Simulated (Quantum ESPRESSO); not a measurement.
## MgSe under changes of volume

One of the cells (26.301 Å³/atom); the others are scaled copies at fixed shape and fractional positions:

```
Se Mg
1.0
     4.22147    0.00000    0.00000
    -2.11073    3.65590    0.00000
     0.00000    0.00000    6.81672
Se Mg
2 2
Direct
  0.33333 0.66667 0.37669
  0.66667 0.33333 0.87669
  0.33333 0.66667 0.99831
  0.66667 0.33333 0.49831
```

The cell comes from a database or a generator and needn't be the stable form of this composition.

```yaml
Program: Quantum ESPRESSO 7.5
Functional: PBE
Potentials_or_basis: SSSP 1.3 efficiency PBE
Cutoff: 748 eV
Density_cutoff: 5987 eV
k_mesh: 7 × 7 × 4
Occupations: fermi-dirac, width 0.05 eV
Spin: no spin polarisation
```

```tsv
volume (Å³/atom)	energy over the lowest point (meV/atom)	pressure (GPa)	gap on the mesh (eV)	largest force (eV/Å)
24.723	?	?	?	?
25.249	15.67	3.2	2.84	0.016
25.775	6.94	2.1	2.75	0.013
26.301	1.84	1.0	2.66	0.011
26.827	0.00	0.1	2.58	0.009
27.353	1.12	-0.8	2.49	0.007
27.879	4.92	-1.5	2.41	0.005
```

Question: What does the run at 24.723 Å³/atom give?

Answer: Energy over the lowest point 28.40 meV/atom; pressure 4.5 GPa; gap on the mesh 2.94 eV; largest force 0.018 eV/Å.

Worked out: A Birch-Murnaghan fit of order 3 (a polynomial in V^(-2/3)) to the other rows has its minimum at 26.88 Å³/atom with B0 = V·E''(V) = 46 GPa and B' = 4.1 at fixed shape and positions, which overstates the stiffness. It gives 28.40 meV/atom at 24.723 Å³/atom, against the run's 28.40, and -dE/dV = 4.5 GPa, against 4.5. A straight line through the other rows of the gap, of slope -4.34 eV per unit of ln V (its deformation potential), extrapolates to 2.93 eV, against the run's 2.94.

Energies are extrapolated to zero smearing.

Spin-orbit coupling on Se is left out.

Time and hardware: 7 timed runs behind this (PBE single point; inputs of 4 atoms) took 37 to 44 s of wall time each (median 41 s), on one thread of Arm Neoverse V1. Launch command: `OMP_NUM_THREADS=1 pw.x -in pw.in > pw.out`. The hosts were shared, so the times are rough.
